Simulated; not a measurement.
Lu₂CCl₂ (R-3m) from a database of computed structures at its r2SCAN+rVV10 geometry, run at 3 levels of theory. Calculated for a static, non-magnetic cell.

The r2SCAN input:
```yaml
crystal:
  lattice:
    - [1.78881706, 1.0327740111, 9.033640017]
    - [-1.78881706, 1.0327740111, 9.033640017]
    - [0.0, -2.0655480223, 9.033640017]
  atoms:
    - { symbol: Lu, position: [0.1190886629, 0.1190886629, 0.1190886629] }
    - { symbol: Lu, position: [0.8809113371, 0.8809113371, 0.8809113371] }
    - { symbol: C, position: [0.5, 0.5, 0.5] }
    - { symbol: Cl, position: [0.7222671549, 0.7222671549, 0.7222671549] }
    - { symbol: Cl, position: [0.2777328451, 0.2777328451, 0.2777328451] }
kpoints:
  mp_grid: { grid: [8, 8, 8] }
  band_path:
    path:
      - [0.0, 0.0, 0.0]
      - [0.5, 0.5, 0.5]
      - [0.8246198103, 0.1753801897, 0.5]
      - [0.5, -0.1753801897, 0.1753801897]
      - [0.5, 0.0, 0.0]
      - [0.3376900948, -0.3376900948, 0.0]
      - [0.6623099052, 0.0, 0.3376900948]
      - [0.5, 0.0, 0.5]
      - [0.0, 0.0, 0.5]
    npoints: 1
hamiltonian:
  xc: r2scan
scf:
  occupations: { method: fixed }
  n_extra_bands: 5
output:
  forces: true
  stress: true
  eigenvalues: true
```

Main results, then, where recorded, the levels near the gap in eV from the Fermi energy (columns number the bands from 0), one row a point of the path (Γ, T, H₂, H₀, L, S₀, S₂, F, L):
```
Crystal: 5 atoms, lattice volume = 100.135 Å³
Symmetry: 12 space group operations
Space group: R-3m (ITA 166)
```
```
Basis set: ecut = 500 eV, 2583 PW (Γ), FFT grids on a1−a3, a2−a3, a3
k-points: 65 of 512
SCF 1 converged in 8 iterations: F = -31915.250812 eV  dr2 = 6.08e-8
Free energy (F): -31915.250812 eV
Fermi energy:    9.873792 eV
--- Forces (eV/Å), atoms counted from 1 ---
  atom   1  Lu      0.00000      0.00000      0.00124
  atom   2  Lu      0.00000      0.00000    -0.00124
  atom   3  C       0.00000      0.00000      0.00000
  atom   4  Cl      0.00000      0.00000      0.00739
  atom   5  Cl      0.00000      0.00000    -0.00739
--- Stress (GPa, compression-positive) ---
        1.139617       0.000000       0.000000
        0.000000       1.139617       0.000000
        0.000000       0.000000       1.067525
  P = ⅓ Tr σ = 1.1156 GPa (11.156 kbar)
```
```tsv
band_30	band_31	band_32	band_33	band_34	band_35	band_36
-2.864	-0.845	0.000	0.000	3.603	3.603	3.869
-2.802	-1.328	-0.023	-0.023	3.588	3.588	3.899
-3.364	-1.499	-1.434	-0.472	3.982	4.204	4.536
-3.364	-1.499	-1.434	-0.472	3.982	4.204	4.536
-3.194	-1.778	-0.560	-0.144	1.189	4.725	6.249
-3.366	-1.478	-1.459	-0.471	3.993	4.288	4.439
-3.366	-1.478	-1.459	-0.471	3.993	4.288	4.439
-3.107	-1.946	-0.574	-0.162	1.207	4.979	5.772
-3.194	-1.778	-0.560	-0.144	1.189	4.725	6.249
```

r2SCAN gives an indirect gap of 1.19 eV, from Γ to L; the least direct gap is 1.33 eV at L.

HSE06. Against the first input these blocks differ (the band path and keys that only write files left aside):
```yaml
kpoints:
  mp_grid: { grid: [6, 6, 6] }
hamiltonian:
  xc: hse06
```

```
Basis set: ecut = 420 eV, 1951 PW (Γ), FFT grids on a1−a2, a2, −a2+a3
k-points: 32 of 216
SCF 1 stopped early in 5 iterations: F = -31882.404829 eV  dr2 = 1.82e-5
Exchange kernel: α = 0.2500, screened, ω = 0.2079 Å⁻¹, Wigner–Seitz truncation, v(0) = 1046.2536 eV·Å³, q-mesh 6×6×6
SCF 2 stopped early in 8 iterations: F = -31883.814205 eV  dr2 = 2.89e-6
hybrid outer 1: dexx = +3.219e-2 eV, tail = 1.06e-3 eV
SCF 3 converged in 6 iterations: F = -31883.812615 eV  dr2 = 8.56e-10
hybrid outer 2: dexx = +3.594e-6 eV, tail = 1.99e-7 eV, Δε = 7.19e-3 eV, ΔF = 1.10e-2 eV/Å
SCF 4 converged in 2 iterations: F = -31883.812614 eV  dr2 = 8.79e-10
hybrid outer 3: dexx = +2.249e-9 eV, tail = 2.47e-9 eV, Δε = 8.08e-5 eV, ΔF = 2.45e-4 eV/Å
Free energy (F): -31883.812614 eV
Fermi energy:    9.516470 eV
--- Forces (eV/Å), atoms counted from 1 ---
  atom   1  Lu      0.00000      0.00000      0.00688
  atom   2  Lu      0.00000      0.00000    -0.00688
  atom   3  C       0.00000      0.00000      0.00000
  atom   4  Cl      0.00000      0.00000    -0.04148
  atom   5  Cl      0.00000      0.00000      0.04148
--- Stress (GPa, compression-positive) ---
        2.583853       0.000000       0.000000
        0.000000       2.583853       0.000000
        0.000000       0.000000       2.300204
  P = ⅓ Tr σ = 2.4893 GPa (24.893 kbar)
```
```tsv
band_30	band_31	band_32	band_33	band_34	band_35	band_36
-3.290	-0.972	0.000	0.000	4.332	4.332	4.579
-3.203	-1.496	-0.022	-0.022	4.316	4.316	4.603
-4.162	-1.655	-1.581	-0.509	4.664	4.881	5.237
-4.162	-1.655	-1.581	-0.509	4.664	4.881	5.237
-3.715	-1.986	-0.604	-0.153	1.700	5.377	6.749
-4.168	-1.632	-1.609	-0.508	4.675	4.971	5.135
-4.168	-1.632	-1.609	-0.508	4.675	4.971	5.135
-3.627	-2.170	-0.617	-0.170	1.717	5.657	6.316
-3.715	-1.986	-0.604	-0.153	1.700	5.377	6.749
```

With HSE06 the valence top lies at Γ and the conduction bottom at L, 1.70 eV higher; the smallest vertical gap, at L, is 1.85 eV. With the atoms held, the mean pressure is +2.5 GPa (compression positive). (The program warns that its thresholds are loose for a hybrid's stress.)

Question: In the first input these blocks are replaced (the band path and keys that only write files left aside):
```yaml
kpoints:
  mp_grid: { grid: [6, 6, 6] }
hamiltonian:
  xc: pbe0
```
What comes out?

Answer:
```
Basis set: ecut = 420 eV, 1951 PW (Γ), FFT grids on a1−a2, a2, −a2+a3
k-points: 32 of 216
SCF 1 stopped early in 5 iterations: F = -31882.404265 eV  dr2 = 1.77e-5
SCF 2 stopped early in 8 iterations: F = -31879.809608 eV  dr2 = 9.00e-6
hybrid outer 1: dexx = +4.556e-2 eV, tail = 1.16e-3 eV
SCF 3 converged in 5 iterations: F = -31879.808191 eV  dr2 = 1.93e-9
hybrid outer 2: dexx = +4.852e-6 eV, tail = 4.63e-7 eV, Δε = 7.73e-3 eV, ΔF = 1.37e-2 eV/Å
SCF 4 converged in 2 iterations: F = -31879.808191 eV  dr2 = 7.67e-10
hybrid outer 3: dexx = +3.883e-9 eV, tail = 1.95e-9 eV, Δε = 1.30e-4 eV, ΔF = 8.31e-5 eV/Å
Free energy (F): -31879.808191 eV
Fermi energy:    9.158682 eV
--- Forces (eV/Å), atoms counted from 1 ---
  atom   1  Lu      0.00000      0.00000      0.01799
  atom   2  Lu      0.00000      0.00000    -0.01799
  atom   3  C       0.00000      0.00000      0.00000
  atom   4  Cl      0.00000      0.00000    -0.04527
  atom   5  Cl      0.00000      0.00000      0.04527
--- Stress (GPa, compression-positive) ---
        2.564139       0.000000       0.000000
        0.000000       2.564139       0.000000
        0.000000       0.000000       2.269884
  P = ⅓ Tr σ = 2.4661 GPa (24.661 kbar)
```
```tsv
band_30	band_31	band_32	band_33	band_34	band_35	band_36
-3.325	-0.988	0.000	0.000	5.056	5.056	5.302
-3.238	-1.528	-0.023	-0.023	5.040	5.040	5.326
-4.207	-1.699	-1.625	-0.533	5.394	5.614	5.974
-4.207	-1.699	-1.625	-0.533	5.394	5.614	5.974
-3.758	-2.024	-0.625	-0.153	2.382	6.102	7.466
-4.214	-1.675	-1.653	-0.532	5.405	5.705	5.870
-4.214	-1.675	-1.653	-0.532	5.405	5.705	5.870
-3.666	-2.214	-0.640	-0.170	2.401	6.385	7.033
-3.758	-2.024	-0.625	-0.153	2.382	6.102	7.466
```
With PBE0 the valence top lies at Γ and the conduction bottom at L, 2.38 eV higher; the smallest vertical gap, at L, is 2.53 eV. With the atoms held, the mean pressure is +2.5 GPa (compression positive). (The program warns that its thresholds are loose for a hybrid's stress.)

Small level splittings and stresses of the hybrids carry the error of their coarser meshes.

Totals of different functionals can't be compared.

Spin-orbit coupling is left out.

Run times: 6 timed runs behind this (inputs of 5 atoms) took 5.5 s to 4.1 min of wall time each (median 43 s), on 4 threads of Arm Neoverse V2. Of these: PBE band structure, 5.5 s; r2SCAN single point, 9.2 s; r2SCAN+rVV10 relaxation, 53 s; HSE06 single point, 4 min; PBE0 single point, 4.1 min. Launch command: `dft run input.yaml --threads 4 --pin off --max-ram 5529MiB --backend cpu --events-out ev --progress --plain --runs-dir out`. This isn't a like-for-like benchmark. The hosts were shared, so the times are rough. The program was a development build.
